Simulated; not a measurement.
InTe:

```
CELL_PARAMETERS angstrom
3.88236 0.00000 0.00000
0.00000 3.88236 0.00000
0.00000 0.00000 3.88236
ATOMIC_POSITIONS crystal
Te 0.50259 0.50426 0.49806
In 0.00136 0.00991 0.00756
```

The cell comes from a database or a generator and needn't be the stable form of this composition.

The cell isn't the ideal one: atoms moved at random, drawn with an rms of 0.05 Å.

Below is the output of the program for this cell. Logs are shortened: lines on timing, memory, paths and dates and some standing lists are left out, and cuts for length are marked.

```text
Warning: RAYON_NUM_THREADS=1 ignored (pool sized by the plan → 1); use --threads N
Te: projections on atomic orbitals take those of the free atom 1s2 2s2 2p6 3s2 3p6 3d10 4s2 4p6 4d10 5s2 5p4, of charge +0.00 (hamiltonian.pseudopotentials.projection_atoms)
In: projections on atomic orbitals take those of the free atom 1s2 2s2 2p6 3s2 3p6 3d10 4s2 4p6 4d10 5s2 5p1, of charge +0.00 (hamiltonian.pseudopotentials.projection_atoms)
LAPW: plane waves up to 6.512 Å⁻¹, error target 1.0e-3 eV per atom; small_component_spin mean_spin; In in spheres of 1.692 Å, 21 of its electrons in bands, Dirac shells []; Te in spheres of 1.634 Å, 24 of its electrons in bands, Dirac shells [] (how accurate: hamiltonian.pseudopotentials.lapw.basis_error, Limitations)
Engine: dft, aarch64-unknown-linux-gnu
Pseudopotentials: kind: all_electron
Pseudopotential: Te, LAPW, valence charge 24, lapw/all_electron/scalar/gaussian/Te, Koelling and Harmon's equation, gaussian nucleus
Pseudopotential: In, LAPW, valence charge 21, lapw/all_electron/scalar/gaussian/In, Koelling and Harmon's equation, gaussian nucleus
Functional definition: PBE
  parameter kappa = 0.804
  parameter beta = 0.06672455060314922
  exchange = pbe_x(kappa = kappa, mu = beta*pi^2/3)
  correlation = pbe_c(beta = beta)
Crystal: 2 atoms, lattice volume = 58.518 Å³
Basis set: ecut = 161.5527849378486 eV, 257 PW (Γ), exchange–correlation at level 2
Bands: 27, of which v1, the nominal top of the filled ones, is band 23 counted from 1 (22 counted from 0)
Symmetry: 1 space group operations
Space group: P1 (ITA 1), of the structure as read, at distance tolerance 3.9e-5 Å
k-points: 172 of 343 (time reversal used)
Non-local potential: Te, projectors of the file, none
Non-local potential: In, projectors of the file, none
Initial density: superposition of atomic densities (chi_scale 0.1, normalization cell, long waves kept (reshape's long-wave potential 0.00 eV rms))
Initial wavefunctions: plane waves of lowest kinetic energy (no species holds an atomic orbital)
Functional: x = pbe(κ = 0.804, μ = 0.2195149727645171), c = pbe(β = 0.06672455060314922)
iter 1 solved again at ethr=5.44e-4 eV; its pass at ethr=1.00e-1 eV (dr2=2.45e-1 eV) is discarded
SCF iter   1: F=—  HF=-344930.595315 eV  |F-HF|=—  |Δ(HF+E_count)|=         —  Δρ=1.25e-2  dr2=2.45e-1  ethr=5.44e-4  ⟨swp⟩=2.7  Hψ=29652  notcnv=0
preconditioner: auto → Resta (q_TF=auto, 2.611 Å⁻¹)  ε∞=3.4  [insulator: Δε(μ)=0.135 eV  Ē_g=13.730 eV  σ=0.050 eV  W_gap=0.57  n_scr=18 (ndim 8)  ℏωp=21.2 eV  f_vac=0.000  D(μ)=1.29/eV (n_scr^D=6)  ε∞_Penn≈3.4]
iter 2 solved again at ethr=5.37e-5 eV; its pass at ethr=5.44e-4 eV (dr2=2.42e-2 eV) is discarded
SCF iter   2: F=—  HF=-344930.496735 eV  |F-HF|=—  |Δ(HF+E_count)|=   9.86e-2  Δρ=4.40e-3  dr2=2.42e-2  ethr=5.37e-5  ⟨swp⟩=2.0  Hψ=24405  notcnv=0
SCF iter   3: F=—  HF=-344930.493457 eV  |F-HF|=—  |Δ(HF+E_count)|=   3.28e-3  Δρ=2.77e-3  dr2=1.05e-2  ethr=5.37e-5  ⟨swp⟩=2.0  Hψ=14081  notcnv=0
SCF iter   4: F=—  HF=-344930.493247 eV  |F-HF|=—  |Δ(HF+E_count)|=   2.09e-4  Δρ=7.18e-4  dr2=4.11e-4  ethr=2.34e-5  ⟨swp⟩=2.0  Hψ=14082  notcnv=0
SCF iter   5: F=—  HF=-344930.493497 eV  |F-HF|=—  |Δ(HF+E_count)|=   2.50e-4  Δρ=1.37e-4  dr2=1.45e-5  ethr=9.14e-7  ⟨swp⟩=3.0  Hψ=14526  notcnv=0
SCF iter   6: F=—  HF=-344930.493512 eV  |F-HF|=—  |Δ(HF+E_count)|=   1.50e-5  Δρ=3.44e-5  dr2=1.06e-6  ethr=3.21e-8  ⟨swp⟩=3.0  Hψ=14629  notcnv=0
SCF iter   7: F=—  HF=-344930.493513 eV  |F-HF|=—  |Δ(HF+E_count)|=   2.83e-7  Δρ=1.20e-5  dr2=9.71e-8  ethr=2.36e-9  ⟨swp⟩=2.0  Hψ=14089  notcnv=0
SCF iter   8: F=-344930.493512 eV  HF=-344930.493512 eV  |F-HF|=4.60e-9  |Δ(HF+E_count)|=   8.93e-8  Δρ=4.01e-6  dr2=1.04e-8  ethr=2.16e-10  ⟨swp⟩=3.0  Hψ=14325  notcnv=0
SCF 1 converged in 8 iterations: F = -344930.493512 eV  dr2 = 1.04e-8
SCF converged after 8 iterations
Free energy (F): -344930.493512 eV
Harris-Foulkes:  -344930.493512 eV  (|F-HF|=4.60e-9)
Internal energy: -344930.475765 eV  (E = F + TS)
E sigma→0 (E₀):  -344930.484639 eV
Entropy (-TS):   -0.017747 eV (-8.874 meV/atom)
Fermi energy:    12.252055 eV
--- Per-component energies (eV) ---
  E_band       = -1650.272957
  E_kinetic    = 363242.156073
  E_xc         = -9143.667992
  E_electrostatic = -699028.963847  (all electrons and nuclei)
  E_smearing   = -0.017747  (= −TS)
  E_closure    = 0.000000  (closes the sum)
  E_atoms      = -344924.661949  (free atoms, spherical and without spin; not in F)
  Σ components = -344930.493512   (vs F -344930.493512, Δ=0.00e0)
  Basis errors (estimates in eV, not in F): energy 2.7e-4 per atom: plane waves 2.6e-4 (1.4e-4 summed), levels above the bands 7.0e-57, relativity 2.3e-8, radial functions 1.6e-5, core shells 2.7e-10; eigenvalues (radial functions only) 5.5e-6; not estimated: angular momenta, meshes, grids; target (lapw.basis_error) 1.0e-3; muffin-tin radii In 1.692 Å, Te 1.634 Å
--- Forces (eV/Å), atoms counted from 1 ---
  atom   1  Te    -0.00000978     0.00001362    -0.00007886
  atom   2  In     0.00000965    -0.00001310     0.00007973
  max |Σ_I F_I| component: 8.66e-7 eV/Å
--- Stress (GPa, compression-positive) ---
        0.119646      -0.001875      -0.003139
       -0.001875       0.118282       0.014352
       -0.003139       0.014352       0.115708
  P = ⅓ Tr σ = 0.1179 GPa (1.179 kbar)
--- Band table (eV; the first three rows and the last of 172) ---
  k-point 0: bands = ["-147.0151", "-103.1727", "-97.0527", "-97.0527", "-97.0527", "-61.6561", "-61.6559", "-61.6558", "-24.3821", "-24.3821", "-24.3770", "-24.3770", "-24.3770", "-2.2796", "-2.2794", "-2.1879", "-2.1879", "-2.1878", "0.1549", "8.9316", "10.9058", "10.9067", "10.9090", "16.3753", "16.3812", "19.3366", "19.3393"]
  k-point 1: bands = ["-147.0151", "-103.1727", "-97.0527", "-97.0527", "-97.0527", "-61.6561", "-61.6559", "-61.6558", "-24.3821", "-24.3810", "-24.3772", "-24.3772", "-24.3770", "-2.2784", "-2.2646", "-2.1946", "-2.1945", "-2.1874", "0.2966", "8.0758", "11.0808", "11.0813", "11.2764", "16.5396", "17.1159", "18.6469", "18.6518"]
  k-point 2: bands = ["-147.0151", "-103.1727", "-97.0527", "-97.0527", "-97.0527", "-61.6562", "-61.6559", "-61.6558", "-24.3820", "-24.3786", "-24.3778", "-24.3778", "-24.3769", "-2.2761", "-2.2312", "-2.2094", "-2.2094", "-2.1864", "0.6709", "6.6389", "11.5491", "11.5496", "11.9817", "16.0720", "16.9959", "17.2659", "17.2752"]
  k-point 171: bands = ["-147.0151", "-103.1727", "-97.0527", "-97.0527", "-97.0527", "-61.6561", "-61.6561", "-61.6559", "-24.3803", "-24.3786", "-24.3785", "-24.3774", "-24.3760", "-2.2511", "-2.2441", "-2.2285", "-2.1980", "-2.1920", "1.3304", "6.0134", "10.3372", "11.2989", "12.3399", "14.8690", "15.6120", "17.9090", "19.1444"]
--- Löwdin populations: 2 sites ---
  site symbol       q [e]
     0     Te     51.9178
     1     In     49.0234
  spilling = 0.000582 (of n_electrons = 101.000000)
```

Write the input and the command behind it.

Single point with PBE, no spin polarisation. The files as run (others can give the same):

input.yaml
```yaml
crystal:
  lattice:
    - [3.882356, 0.0, 0.0]
    - [0.0, 3.882356, 0.0]
    - [0.0, 0.0, 3.882356]
  atoms:
    - { symbol: Te, position: [0.502593, 0.50426, 0.498064] }
    - { symbol: In, position: [0.001359, 0.009914, 0.007565] }
kpoints:
  mp_grid: { grid: [7, 7, 7] }
scf:
  occupations: { method: fermi_dirac, width: 0.05 }
hamiltonian:
  xc: pbe
  pseudopotentials: { kind: all_electron, lapw: { basis_error: 0.001 } }
output:
  forces: true
  stress: true
  eigenvalues: true
  populations: true
```

Potentials or basis: all-electron LAPW, scalar-relativistic.
The run is started by
```sh
$ dft run input.yaml --threads 1 --pin off --max-ram 3072MiB --backend cpu --events-out ev --progress --plain --runs-dir out
```

Time and hardware: the PBE single point behind this (2 atoms in its input) took 76 s (wall time) on one thread of Arm Neoverse V1, with a peak memory of 0.5 GiB. The host was shared with other jobs. The program was a development build.
